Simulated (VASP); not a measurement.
# GeSe (Fm-3m) in VASP: further runs

Runs on GeSe. Level: PBE. Tasks: single point.

All numbers are computed with VASP 6.6.1; they aren't measurements. Logs are shortened: lines on timing, memory, paths and dates and some standing lists are left out, and cuts for length are marked.

## 1. The undisturbed crystal

It takes space group Fm-3m (No. 225, cubic). The conventional cell has a = 5.617 Å, b = 5.617 Å, c = 5.617 Å, α = 90.00°, β = 90.00°, γ = 90.00°. Se (site symmetry m-3m) is surrounded by 6 Ge at 2.81 Å. Ge (site symmetry m-3m) has 6 Se at 2.81 Å as nearest neighbours.

Measurements of this composition are mostly on another form, of space group No. 62.

## 2. Single point, PBE (grid = ENCUT=400 dk=0.45 cell=2x2x1 ISMEAR=0 SIGMA=0.05 LREAL=Auto EDIFF=1e-06)

INCAR reads:

```
PREC = Accurate
ENCUT = 400
EDIFF = 1E-6
ISMEAR = 0
SIGMA = 0.05
LREAL = Auto
LASPH = True
NELM = 120
ALGO = Fast
ISIF = 2
LWAVE = False
LCHARG = False
GGA = PE
NBANDS = 48
```

KPOINTS reads:

```
Automatic mesh
0
Gamma
  5 5 5
```

POSCAR reads:

```
GeSe
1.0
    0.0000000000      5.6169073104      5.6169073104
    5.6169073104      0.0000000000      5.6169073104
    2.8084536552      2.8084536552      0.0000000000
Ge Se
4 4
Direct
    0.2500000000      0.2500000000      0.5000000000
    0.0000000000      0.0000000000      0.0000000000
    0.5000000000      0.0000000000      0.0000000000
    0.5000000000      0.5000000000      0.0000000000
    0.2500000000      0.7500000000      0.5000000000
    0.7500000000      0.2500000000      0.5000000000
    0.7500000000      0.7500000000      0.5000000000
    0.0000000000      0.5000000000      0.0000000000
```

Potentials or basis: VASP PAW PBE potentials, release 64 (Ge_d, Se).

Command:

```
$ cat potpaw_PBE.64/Ge_d/POTCAR potpaw_PBE.64/Se/POTCAR > POTCAR
$ mpirun -np 1 vasp_std > vasp.out
```

OUTCAR:

```text
PREC = Accurate
   ENCUT = 400
   EDIFF = 1E-6
   ISMEAR = 0
   LREAL = Auto
   LASPH = True
   NELM = 120
   ISIF = 2
   GGA = PE

 Found     27 irreducible k-points:

 Following reciprocal coordinates:
            Coordinates               Weight
  0.000000  0.000000  0.000000      1.000000
  0.200000  0.000000  0.000000      4.000000
  0.400000  0.000000  0.000000      4.000000
  0.200000  0.200000  0.000000      2.000000
  0.400000  0.200000  0.000000      4.000000
 -0.400000  0.200000  0.000000      4.000000
   k-points           NKPTS =     27   k-points in BZ     NKDIM =     27   number of bands    NBANDS=     48
   number of dos      NEDOS =    301   number of ions     NIONS =      8
   total plane-waves  NPLWV =  81648
   dimension x,y,z NGX =    54 NGY =   54 NGZ =   28
   dimension x,y,z NGXF=   108 NGYF=  108 NGZF=   56
   ions per type =               4   4
   NGX,Y,Z   is equivalent  to a cutoff of  11.30, 11.30, 11.72 a.u.
   NGXF,Y,Z  is equivalent  to a cutoff of  22.60, 22.60, 23.44 a.u.
 SYSTEM =  unknown system
   PREC   = accura    normal or accurate (medium, high low for compatibility)
   ISTART =      0    job   : 0-new  1-cont  2-samecut
   ICHARG =      2    charge: 1-file 2-atom 10-const
   ISPIN  =      1    spin polarized calculation?
   LNONCOLLINEAR =      F non collinear calculations
   LSORBIT =      F    spin-orbit coupling
   LASPH  =      T    aspherical Exc in radial PAW
   ENCUT  =  400.0 eV  29.40 Ry    5.42 a.u.  12.95 12.95  6.48*2*pi/ulx,y,z
   NELM   =    120;   NELMIN=  2; NELMDL= -5     # of ELM steps
   EDIFF  = 0.1E-05   stopping-criterion for ELM
   LREAL  =      T    real-space projection
   EDIFFG = 0.1E-04   stopping-criterion for IOM
   NSW    =      0    number of steps for IOM
   IBRION =     -1    ionic relax: 0-MD 1-quasi-New 2-CG
   NFREE  =      0    steps in history (QN), initial steepest desc. (CG)
   ISIF   =      2    stress and relaxation
   ISYM   =      2    0-nonsym 1-usesym 2-fastsym
   POTIM  = 0.5000    time-step for ionic-motion
   TEBEG  =    0.0;   TEEND  =   0.0 temperature during run
   PSTRESS=    0.0 pullay stress
   NELECT =      80.0000    total number of electrons
   NUPDOWN=      -1.0000    fix difference up-down
   EMIN   =  10.00;   EMAX   =-10.00  energy-range for DOS
   EFERMI =   0.00;   METHOD = LEGACY
   ISMEAR =     0;   SIGMA  =   0.05  broadening in eV -4-tet -1-fermi 0-gaus
   EFERMI_NEDOS =   21; number of points for ismear=-14 and -15
   IALGO  =     68    algorithm
   IMIX   =      4    mixing-type and parameters
     AMIX     =   0.40;   BMIX     =  1.00
     AMIX_MAG =   1.60;   BMIX_MAG =  1.00
  volume/ion in A,a.u.               =      22.15       149.49
  Fermi-wavevector in a.u.,A,eV,Ry     =   1.255859  2.373230 21.458864  1.577182
  Thomas-Fermi vector in A             =   2.389595
   LORBIT       =      0    0 simple, 1 ext, 2 COOP (PROOUT), +10 PAW based schemes
   GGA     = PE    functional components
   LHFCALC =     F    Hartree Fock is set to
   AEXX    =    0.0000 exact exchange contribution
   IVDW    =     0    specifies the selected vdW correction
   LEPSILON=     F    determine dielectric tensor
   LRPA    =     F    only Hartree local field effects (RPA)
 non-spin polarized calculation
 RMM-DIIS sequential band-by-band and
 Gauss-broadening in eV      SIGMA  =   0.05
  energy-cutoff  :      400.00
  volume of cell :      177.21
 maximum number of plane-waves:      3259
 NGX is ok and might be reduce to    54
   NGX = 25   NGY = 25   NGZ = 13

 number of electron      80.0000000 magnetization

 Free energy of the ion-electron system (eV)
  ---------------------------------------------------
  ext. energy  EPLUGINS =         0.00000000
  ---------------------------------------------------
  free energy    TOTEN  =       -32.02483821 eV

  energy without entropy =      -32.02282310  energy(sigma->0) =      -32.02383066

 E-fermi :   5.0401     XC(G=0): -10.1725

 val. band max:        5.0016287792   @ k =  -0.4000   0.4000   0.0000
 cond. band min:       5.0948436628   @ k =   0.2000   0.0000   0.0000
 fundamental gap:      0.0932148836
 Fermi energy:         5.0401206587

 k-point     1 :       0.0000    0.0000    0.0000
  band No.  band energies     occupation
      1     -19.9139      2.00000
      2     -19.9107      2.00000
      3     -19.9106      2.00000
      4     -19.9065      2.00000
      5     -19.8671      2.00000
      6     -19.8647      2.00000
[... 40 lines left out ...]
     47       8.0425      0.00000
     48       8.7568      0.00000

 k-point     2 :       0.2000    0.0000    0.0000
  band No.  band energies     occupation
      1     -19.9137      2.00000
      2     -19.9109      2.00000
      3     -19.9102      2.00000
      4     -19.9069      2.00000
      5     -19.8673      2.00000
      6     -19.8647      2.00000
[... 40 lines left out ...]
     47       8.3797      0.00000
     48       8.4514      0.00000

 k-point     3 :       0.4000    0.0000    0.0000
  band No.  band energies     occupation
      1     -19.9128      2.00000
      2     -19.9118      2.00000
      3     -19.9092      2.00000
      4     -19.9079      2.00000
      5     -19.8675      2.00000
      6     -19.8645      2.00000
[... 40 lines left out ...]
     47       7.9953      0.00000
     48       8.0862      0.00000

 k-point     4 :       0.2000    0.2000    0.0000
  band No.  band energies     occupation
      1     -19.9140      2.00000
      2     -19.9107      2.00000
      3     -19.9105      2.00000
      4     -19.9066      2.00000
      5     -19.8674      2.00000
      6     -19.8646      2.00000
[... 40 lines left out ...]
     47       8.2151      0.00000
     48       8.4944      0.00000

 k-point     5 :       0.4000    0.2000    0.0000
  band No.  band energies     occupation
      1     -19.9136      2.00000
      2     -19.9109      2.00000
      3     -19.9101      2.00000
      4     -19.9069      2.00000
      5     -19.8676      2.00000
      6     -19.8644      2.00000
[... 40 lines left out ...]
     47       8.6767      0.00000
     48       8.9836      0.00000

 k-point     6 :      -0.4000    0.2000    0.0000
  band No.  band energies     occupation
      1     -19.9128      2.00000
      2     -19.9118      2.00000
      3     -19.9091      2.00000
      4     -19.9080      2.00000
      5     -19.8677      2.00000
      6     -19.8644      2.00000
[... 40 lines left out ...]
     47       8.2092      0.00000
     48       8.3293      0.00000

 [... further k-points ...]

------------------------ aborting loop because EDIFF is reached ----------------------------------------

  FORCE on cell =-STRESS in cart. coord.  units (eV):
  Direction    XX          YY          ZZ          XY          YZ          ZX
  --------------------------------------------------------------------------------------
  -------------------------------------------------------------------------------------
  Total       -0.8813628     -0.8813628     -0.4659691     -0.2089443      0.0000000     -0.0000000
  in kB       -7.9684444     -7.9684444     -4.2128496     -1.8890760      0.0000000     -0.0000000
  external PRESSURE =      -6.7165795 kB  Pullay stress =       0.0000000 kB

 VOLUME and BASIS-vectors are now :
 -----------------------------------------------------------------------------
  energy-cutoff  :      400.00
  volume of cell :      177.21
      direct lattice vectors                 reciprocal lattice vectors
     0.000000000  5.616907310  5.616907310    -0.089016958  0.089016958  0.089016958
     5.616907310  0.000000000  5.616907310     0.089016958 -0.089016958  0.089016958
     2.808453655  2.808453655  0.000000000     0.178033915  0.178033915 -0.178033915

 POSITION                                       TOTAL-FORCE (eV/Angst)
 -----------------------------------------------------------------------------------
      2.80845      2.80845      2.80845         0.505830     -0.505830      0.000000
      0.00000      0.00000      0.00000        -0.094510      0.094510      0.244111
      0.00000      2.80845      2.80845        -0.339678      0.339678      0.000000
      2.80845      2.80845      5.61691        -0.094510      0.094510     -0.244111
      5.61691      2.80845      5.61691         0.207397     -0.207397      0.260658
      2.80845      5.61691      5.61691         0.207397     -0.207397     -0.260658
      5.61691      5.61691      8.42536         0.968471     -0.968471      0.000000
      2.80845      0.00000      2.80845        -1.360396      1.360396      0.000000
 -----------------------------------------------------------------------------------
    total drift:                               -0.000121      0.000121     -0.000000

  FREE ENERGIE OF THE ION-ELECTRON SYSTEM (eV)
  ---------------------------------------------------
  free  energy   TOTEN  =       -32.0248382149 eV

  energy  without entropy=      -32.0228230970  energy(sigma->0) =      -32.02383066
```

Run time: 5.1 min. Hardware: 1 thread of Intel Xeon Platinum 8488C (Sapphire Rapids), shared host; peak memory 0.3 GiB.

These settings aren't checked as converged: the numbers below hold their error.

Results:

- Free energy: -32.0248 eV
- Pressure: -0.7 GPa
- Largest force: 1.924 eV/Å
- Band gap on the k mesh: none (metal or under the smearing width)

Caveat: the k mesh is coarse (spacing up to 0.39 Å⁻¹), so the values aren't converged.

## 3. Single point, PBE (grid = ENCUT=350 dk=0.35 cell=2x2x1 ISMEAR=0 SIGMA=0.05 LREAL=Auto EDIFF=1e-06)

INCAR: that of step 2 with these lines changed.

```diff
@@ -1,3 +1,3 @@
 PREC = Accurate
-ENCUT = 400
+ENCUT = 350
 EDIFF = 1E-6
```

KPOINTS reads:

```
Automatic mesh
0
Gamma
  6 6 6
```

POSCAR is that of step 2.

Potentials or basis: VASP PAW PBE potentials, release 64 (Ge_d, Se).

Command:

```
$ cat potpaw_PBE.64/Ge_d/POTCAR potpaw_PBE.64/Se/POTCAR > POTCAR
$ mpirun -np 1 vasp_std > vasp.out
```

Run time: 6 min. Hardware: 1 thread of Intel Xeon Platinum 8488C (Sapphire Rapids), shared host; peak memory 0.32 GiB.

The run converged, but some of its settings lie outside the range that counts as converged, so its numbers aren't taken as properties of the crystal.

What came out:

```
Free energy            : -32.0276 eV
Largest force          : 1.893 eV/Å
Band gap on the k mesh : none (metal or under the smearing width)
```

Caveat: the cutoff is under 1.25 times the usual one of these potentials, so pressure, stress and relaxed cells hold a basis-set (Pulay) error.

## 4. Single point, PBE (grid = ENCUT=500 dk=0.45 cell=2x2x1 ISMEAR=0 SIGMA=0.05 LREAL=Auto EDIFF=1e-06)

INCAR: that of step 3 with these lines changed.

```diff
@@ -1,3 +1,3 @@
 PREC = Accurate
-ENCUT = 350
+ENCUT = 500
 EDIFF = 1E-6
```

KPOINTS reads:

```
Automatic mesh
0
Gamma
  5 5 5
```

POSCAR is that of step 3.

Command:

```
$ cat potpaw_PBE.64/Ge_d/POTCAR potpaw_PBE.64/Se/POTCAR > POTCAR
$ mpirun -np 1 vasp_std > vasp.out
```

Wall time 5.1 min (1 thread of Intel Xeon Platinum 8488C (Sapphire Rapids), shared host); peak memory 0.38 GiB.

The run converged, but some of its settings lie outside the range that counts as converged, so its numbers aren't taken as properties of the crystal.

What came out:

```yaml
Free_energy: -32.0267 eV
Pressure: -0.5 GPa
Largest_force: 1.923 eV/Å
Band_gap_on_the_k_mesh: none (metal or under the smearing width)
```

Caveat: the k mesh is coarse (spacing up to 0.39 Å⁻¹), so the values aren't converged.
